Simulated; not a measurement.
# Ge2Pt: from the listed structure to its properties, part 3 of 3

This session takes Ge2Pt and sets out to relax cell and atoms and see how the gap depends on the functional.

unnamed code; DFT PBE, scalar-relativistic, plane waves, PAW. Earlier steps stand in the parts before. Steps at another level of theory say so in their titles or inputs.

## 4. The same geometry with HSE06

The input, input.yaml:

```yaml
crystal:
  lattice:
    - [5.8248248042, 0.0, 0.0]
    - [0.0, 6.2729746209, 0.0]
    - [0.0, 0.0, 2.9980981834]
  atoms:
    - { symbol: Ge, position: [0.1692850793, 0.6276623238, 0.0] }
    - { symbol: Ge, position: [0.8307149207, 0.3723376762, 0.0] }
    - { symbol: Ge, position: [0.3307149207, 0.1276623238, 0.5] }
    - { symbol: Ge, position: [0.6692850793, 0.8723376762, 0.5] }
    - { symbol: Pt, position: [0.0, 0.0, 0.0] }
    - { symbol: Pt, position: [0.5, 0.5, 0.5] }
basis:
  ecutwfc: 420
kpoints:
  mp_grid: { grid: [4, 4, 8] }
  band_path:
    path:
      - [[0.0, 0.0, 0.0], [0.5, 0.0, 0.0], [0.5, 0.5, 0.0], [0.0, 0.5, 0.0], [0.0, 0.0, 0.0], [0.0, 0.0, 0.5], [0.5, 0.0, 0.5], [0.5, 0.5, 0.5], [0.0, 0.5, 0.5], [0.0, 0.0, 0.5]]
      - [[0.5, 0.0, 0.0], [0.5, 0.0, 0.5]]
      - [[0.0, 0.5, 0.0], [0.0, 0.5, 0.5]]
      - [[0.5, 0.5, 0.0], [0.5, 0.5, 0.5]]
    npoints: 4
hamiltonian:
  xc: hse06
scf:
  occupations: { method: gaussian, width: 0.1 }
output:
  forces: true
  stress: true
  eigenvalues: true
  populations: true
  dos: { projected: true, de: 0.02 }
  bader: false
  write_density: true
  write_potential: true
  elf: true
  volumetric_format: npy
```

The run is started by

```bash
> dft run input.yaml --threads 2 --pin off --max-ram 5120MiB --backend cpu --events-out ev --progress --plain --runs-dir out
```

Output:

```text
Warning: output.stress: scf.convergence.dr2_threshold = 1e-7 eV (the SCF's general default) is looser than the 6e-10 eV advised for a printed stress (1e-10 eV for each atom of the cell: 6). What an SCF threshold leaves in a stress goes as its square root, and in the free energy as the threshold itself, and one threshold admits the most on a small cell: of the crystals measured, under no hybrid functional and no lock of the moments, on runs that ended without the residual-converged pass, on stresses that held no estimate of that error, the worst erred by over 100 MPa in a component at 1e-7 eV an atom and by under 5 at 1e-10. Set scf.convergence.dr2_threshold to 6e-10 eV or tighter. The threshold is an SCF's pass mark: one that does not reach it within its budget of iterations ends unconverged, or closes short of it on a stop that the run arms, and scf.convergence.dr2_threshold's page says what that costs each kind of run
Warning: output.stress: scf.exx.energy_threshold = 1e-6 eV is looser than the 6e-8 eV advised for a stress under a hybrid functional (1e-8 eV for each atom of the cell: 6). Every SCF of the exchange loop can meet its threshold on dr2 while the loop round them stops early: no threshold on dr2 bounds what that leaves in the stress. Set scf.exx.energy_threshold to 6e-8 eV or tighter. The threshold is the loop's pass mark: a loop that does not reach it within its budget of cycles ends unconverged, and scf.exx.energy_threshold's page has the law
Warning: RAYON_NUM_THREADS=2 ignored (pool sized by the plan → 2); use --threads N
Engine: dft, x86_64-unknown-linux-gnu
Pseudopotentials: kind: paw
Pseudopotential: Ge, paw, valence charge 14, recommended cutoff 420 eV (normal), Ge.paw
Pseudopotential: Pt, paw, valence charge 18, recommended cutoff 420 eV (normal), Pt.paw
Functional definition: HSE06
  parameter a = 0.25
  parameter omega = 0.11/bohr
  exchange = pbe_x - a*pbe_x_sr(omega) + a*exact_x_sr(omega)
  correlation = pbe_c
Crystal: 6 atoms, lattice volume = 109.547 Å³
Basis set: ecut = 420 eV, 2109 PW (Γ), exchange–correlation on 80×90×48 points (8 copies of the dense FFT grid, shifted against one another)
Bands: 56, of which v1, the nominal top of the filled ones, is band 46 counted from 1 (45 counted from 0)
Symmetry: 8 space group operations
Space group: Pnnm (ITA 58), of the structure as read, at distance tolerance 4.8e-5 Å
k-points: 45 of 128
Non-local potential: Ge, projectors of the file, l = 0: 2, l = 1: 2, l = 2: 3, l = 3: 1
Non-local potential: Pt, projectors of the file, l = 0: 3, l = 1: 2, l = 2: 2, l = 3: 1
PAW form: soft (Blöchl's): semilocal exchange-correlation on the pseudo side does not see the compensation charge
PAW frozen core: Ge, regenerated for the run's functional, and the local potential with it (the file was generated under x = pbe(κ = 0.804, μ = 0.2195149727645171), c = pbe(β = 0.06672455060314922))
PAW frozen core: Pt, regenerated for the run's functional, and the local potential with it (the file was generated under x = pbe(κ = 0.804, μ = 0.2195149727645171), c = pbe(β = 0.06672455060314922))
PAW one-centre angular grid: Ge, 590 points (default); XC on 64 Gauss nodes
PAW one-centre angular grid: Pt, 590 points (default); XC on 64 Gauss nodes
Initial density: superposition of atomic densities (neutral atoms: chi_scale 0, normalization atom), corrected by the library's trained network
Initial wavefunctions: pseudopotential atomic-orbital guess
Functional: x = pbe(κ = 0.804, μ = 0.2195149727645171), c = pbe(β = 0.06672455060314922), warm-up for x = pbe(κ = 0.804, μ = 0.2195149727645171) + 0.25 (exact − pbe) at short range (hse, ω = 0.20786987370883472 Å⁻¹), c = pbe(β = 0.06672455060314922); HSE06 as pw.x's `hse` composes it (authors' and Libxc's form: `xc: wpbeh`)
SCF iter   1: F=—  HF=-42227.983248 eV  |F-HF|=—  |Δ(HF+E_count)|=         —  Δρ=5.37e-3  dr2=3.28e-2  ethr=1.77e-3  ⟨swp⟩=6.2  Hψ=9811  notcnv=0
preconditioner: auto → Kerker (q_TF=auto, 2.650 Å⁻¹)  [metal: Δε(μ)=0.036 eV  Ē_g=19.216 eV  σ=0.100 eV  W_gap=0.20  n_scr=38 (ndim 8)  ℏωp=30.9 eV  f_vac=0.000  D(μ)=3.02/eV (n_scr^D=14)]
SCF iter   2: F=—  HF=-42227.980146 eV  |F-HF|=—  |Δ(HF+E_count)|=   3.10e-3  Δρ=2.38e-3  dr2=6.66e-3  ethr=3.57e-5  ⟨swp⟩=2.7  Hψ=4660  notcnv=0
iter 3 solved again at ethr=1.36e-7 eV; its pass at ethr=7.24e-6 eV (dr2=1.25e-4 eV) is discarded
SCF iter   3: F=—  HF=-42227.979754 eV  |F-HF|=—  |Δ(HF+E_count)|=   3.92e-4  Δρ=4.68e-4  dr2=1.22e-4  ethr=1.36e-7  ⟨swp⟩=3.0  Hψ=10404  notcnv=0
SCF iter   4: F=—  HF=-42227.979792 eV  |F-HF|=—  |Δ(HF+E_count)|=   3.88e-5  Δρ=1.90e-4  dr2=3.82e-5  ethr=1.33e-7  ⟨swp⟩=3.0  Hψ=5822  notcnv=0
SCF iter   5: F=—  HF=-42227.979784 eV  |F-HF|=—  |Δ(HF+E_count)|=   8.65e-6  Δρ=5.74e-5  dr2=4.31e-6  ethr=4.16e-8  ⟨swp⟩=3.0  Hψ=5911  notcnv=0
SCF iter   6: F=—  HF=-42227.979784 eV  |F-HF|=—  |Δ(HF+E_count)|=   3.01e-7  Δρ=1.19e-5  dr2=7.30e-8  ethr=4.68e-9  ⟨swp⟩=3.0  Hψ=6128  notcnv=0
SCF iter   7: F=—  HF=-42227.979784 eV  |F-HF|=—  |Δ(HF+E_count)|=   5.66e-8  Δρ=2.87e-6  dr2=1.27e-8  ethr=7.94e-11  ⟨swp⟩=3.0  Hψ=6260  notcnv=0
SCF iter   8: F=-42227.979784 eV  HF=-42227.979784 eV  |F-HF|=8.73e-11  |Δ(HF+E_count)|=  4.95e-10  Δρ=6.68e-7  dr2=7.02e-10  ethr=1.38e-11  ⟨swp⟩=3.0  Hψ=4799  notcnv=0
SCF 1 converged in 8 iterations: F = -42227.979784 eV  dr2 = 7.02e-10
Initial density: handed on by an earlier stage of this run
Initial wavefunctions: those handed on with the density
Functional: x = pbe(κ = 0.804, μ = 0.2195149727645171) + 0.25 (exact − pbe) at short range (hse, ω = 0.20786987370883472 Å⁻¹), c = pbe(β = 0.06672455060314922); HSE06 as pw.x's `hse` composes it (authors' and Libxc's form: `xc: wpbeh`)
Exchange kernel: α = 0.2500, screened, ω = 0.2079 Å⁻¹, Wigner–Seitz truncation, v(0) = 1046.7734 eV·Å³, q-mesh 4×4×8, nearest image of the exchange supercell L = 23.30 Å, pair-density grid 32×32×18, without the augmentation charges, whose exchange is taken in its separable form by FFT convolution over the k-point mesh (sized by the pseudopotential files, 40×45×24 at the most), smooth part of the exact exchange by density-matrix convolution
Frozen-core exchange: fock
iter 1 solved again at ethr=2.63e-4 eV; its pass at ethr=1.00e-1 eV (dr2=2.42e-1 eV) is discarded
[... 1 line left out ...]
preconditioner: auto → Kerker (q_TF=auto, 2.650 Å⁻¹)  [metal: Δε(μ)=0.046 eV  Ē_g=22.064 eV  σ=0.100 eV  W_gap=0.25  n_scr=38 (ndim 8)  ℏωp=30.9 eV  f_vac=0.000  D(μ)=2.57/eV (n_scr^D=10)]
[... 6 lines left out ...]
SCF 2 stopped early in 7 iterations: F = -42236.015337 eV  dr2 = 5.60e-6
  Residual-converged pass: ⟨swp⟩=4.0  Hψ=7114  notcnv=0  max |occ|·‖R‖ = 6.6e-6 eV (tolerance 6.7e-6 eV)  dr2=5.56e-6  dr2_onsite=3.80e-7  max |Δocc| = 4.4e-9
hybrid outer 1: dexx = +2.735e-2 eV, tail = 1.45e-4 eV
Exchange kernel: α = 0.2500, screened, ω = 0.2079 Å⁻¹, Wigner–Seitz truncation, v(0) = 1046.7734 eV·Å³, q-mesh 4×4×8, nearest image of the exchange supercell L = 23.30 Å, pair-density grid 32×32×18, without the augmentation charges, whose exchange is taken in its separable form by FFT convolution over the k-point mesh (sized by the pseudopotential files, 40×45×24 at the most), smooth part of the exact exchange by density-matrix convolution
Frozen-core exchange: fock
SCF iter   1: F=—  HF=-42236.015903 eV  |F-HF|=—  |Δ(HF+E_count)|=         —  Δρ=1.26e-4  dr2=2.01e-5  ethr=7.90e-7  ⟨swp⟩=5.0  Hψ=5720  notcnv=0
preconditioner: auto → Kerker (q_TF=auto, 2.650 Å⁻¹)  [metal: Δε(μ)=0.007 eV  Ē_g=21.938 eV  σ=0.100 eV  W_gap=0.04  n_scr=38 (ndim 8)  ℏωp=30.9 eV  f_vac=0.000  D(μ)=2.56/eV (n_scr^D=10)]
SCF iter   2: F=—  HF=-42236.015903 eV  |F-HF|=—  |Δ(HF+E_count)|=   3.21e-8  Δρ=6.48e-5  dr2=5.43e-6  ethr=1.79e-8  ⟨swp⟩=4.0  Hψ=6424  notcnv=0
SCF iter   3: F=—  HF=-42236.015911 eV  |F-HF|=—  |Δ(HF+E_count)|=   7.82e-6  Δρ=4.08e-5  dr2=2.12e-6  ethr=2.34e-9  ⟨swp⟩=3.5  Hψ=6350  notcnv=0  defer=7
SCF iter   4: F=—  HF=-42236.015910 eV  |F-HF|=—  |Δ(HF+E_count)|=   1.49e-7  Δρ=2.26e-5  dr2=8.51e-7  ethr=2.23e-9  ⟨swp⟩=2.5  Hψ=4672  notcnv=0  defer=19
SCF iter   5: F=—  HF=-42236.015910 eV  |F-HF|=—  |Δ(HF+E_count)|=   2.50e-7  Δρ=7.95e-6  dr2=8.84e-8  ethr=9.23e-10  ⟨swp⟩=3.3  Hψ=5307  notcnv=0  defer=13
SCF iter   6: F=—  HF=-42236.015910 eV  |F-HF|=—  |Δ(HF+E_count)|=  9.24e-10  Δρ=2.48e-6  dr2=8.21e-9  ethr=8.01e-11  ⟨swp⟩=3.5  Hψ=6899  notcnv=0  defer=9
SCF iter   7: F=—  HF=-42236.015910 eV  |F-HF|=—  |Δ(HF+E_count)|=   6.70e-9  Δρ=1.47e-6  dr2=4.17e-9  ethr=4.99e-12  ⟨swp⟩=3.3  Hψ=6515  notcnv=0  defer=10
SCF iter   8: F=-42236.015910 eV  HF=-42236.015910 eV  |F-HF|=4.37e-11  |Δ(HF+E_count)|=  2.33e-10  Δρ=3.10e-7  dr2=1.53e-10  ethr=4.45e-12  ⟨swp⟩=3.3  Hψ=5181  notcnv=0  defer=11
SCF 3 converged in 8 iterations: F = -42236.015910 eV  dr2 = 1.53e-10
  Residual-converged pass: ⟨swp⟩=3.0  Hψ=6410  notcnv=0  max |occ|·‖R‖ = 2.7e-7 eV (tolerance 2.7e-7 eV)  dr2=1.53e-10  dr2_onsite=4.96e-12  max |Δocc| = 7.1e-13
hybrid outer 2: dexx = +3.871e-6 eV, tail = 8.36e-8 eV, Δε = 4.27e-3 eV (about 1.30e-4 eV left of the loop's levels), ΔF = 4.02e-3 eV/Å (tail 9.68e-4)
Exchange kernel: α = 0.2500, screened, ω = 0.2079 Å⁻¹, Wigner–Seitz truncation, v(0) = 1046.7734 eV·Å³, q-mesh 4×4×8, nearest image of the exchange supercell L = 23.30 Å, pair-density grid 32×32×18, without the augmentation charges, whose exchange is taken in its separable form by FFT convolution over the k-point mesh (sized by the pseudopotential files, 40×45×24 at the most), smooth part of the exact exchange by density-matrix convolution
Frozen-core exchange: fock
SCF iter   1: F=—  HF=-42236.015905 eV  |F-HF|=—  |Δ(HF+E_count)|=         —  Δρ=3.85e-6  dr2=8.64e-9  ethr=4.54e-10  ⟨swp⟩=5.4  Hψ=5746  notcnv=0
preconditioner: auto → Kerker (q_TF=auto, 2.650 Å⁻¹)  [metal: Δε(μ)=0.007 eV  Ē_g=21.937 eV  σ=0.100 eV  W_gap=0.04  n_scr=38 (ndim 8)  ℏωp=30.9 eV  f_vac=0.000  D(μ)=2.56/eV (n_scr^D=10)]
SCF iter   2: F=-42236.015905 eV  HF=-42236.015905 eV  |F-HF|=2.68e-9  |Δ(HF+E_count)|=   1.70e-8  Δρ=2.26e-6  dr2=3.50e-9  ethr=9.00e-12  ⟨swp⟩=3.2  Hψ=6130  notcnv=0  defer=5
SCF 4 converged in 2 iterations: F = -42236.015905 eV  dr2 = 3.50e-9
  Residual-converged pass: ⟨swp⟩=3.0  Hψ=6654  notcnv=0  max |occ|·‖R‖ = 2.6e-7 eV (tolerance 2.7e-7 eV)  dr2=3.52e-9  dr2_onsite=3.08e-10  max |Δocc| = 2.4e-12
hybrid outer 3: dexx = +2.143e-9 eV, tail = 7.67e-9 eV, Δε = 2.39e-4 eV (about 8.23e-5 eV left of the loop's levels), ΔF = 1.99e-4 eV/Å (tail 1.95e-4)
NSCF: frozen V_eff on 52 k-points
```

Wall time 41 min (2 threads of Intel Xeon at 2.70GHz, shared host).

The run hit its time limit, so its numbers aren't used.

## 5. Summary of results

The summary covers parts 1 to 3. Changes of volume or cell count from the first structure of part 1.

| quantity | value |
| --- | --- |
| relaxed cell | a = 5.825 Å, b = 6.273 Å, c = 2.998 Å, α = 90.00°, β = 90.00°, γ = 90.00° |
| space group (0.01 Å) | Pnnm (No. 58) |
| volume | 18.26 Å³/atom |
| formation energy (elements from runs with the same settings, not shown) | -0.34 eV/atom |

**Reading.** The cell grew by 5.0 % in volume on relaxing. The shape changed too: the edges of the input's cell moved by +0.8, +1.2, +2.9 %. Spin-orbit coupling is left out for Pt.
